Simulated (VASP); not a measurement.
The system is Ti.

```
Ti
1.0
     0.00000    2.02622    2.02622
     2.02622    0.00000    2.02622
     2.02622    2.02622    0.00000
Ti
1
Direct
  0.00000 0.00000 0.00000
```

This isn't the form of Ti at room conditions, which is hcp.

Base run:

```yaml
Program: VASP 6.6.1
Functional: PBEsol
Potentials_or_basis: VASP PAW PBE potentials, release 64 (Ti_sv)
Cutoff: 520 eV
k_mesh: 18 × 18 × 18
Occupations: gaussian, width 0.5 eV
Spin: no spin polarisation
```

Its results: band gap on the k mesh none (metal or under the smearing width); pressure 0.6 GPa.

Task: The run is repeated on the same cell with these changes: cutoff from 520 eV to 700 eV; occupations from gaussian, width 0.5 eV to gaussian, width 0.1 eV. What comes out?

Result: Band gap on the k mesh none (metal or under the smearing width); pressure 0.0 GPa.

Caveats: the PAW data sets were made with another functional, which shifts forces and pressure a little.

Run times: of two timed runs behind this (PBEsol single point), the shorter needed 51 s of wall time and the longer 99 s, on one MPI rank of Intel Xeon Platinum 8488C (Sapphire Rapids). Launch command: `mpirun -np 1 vasp_std > vasp.out`. The hosts were shared, so the times are rough.
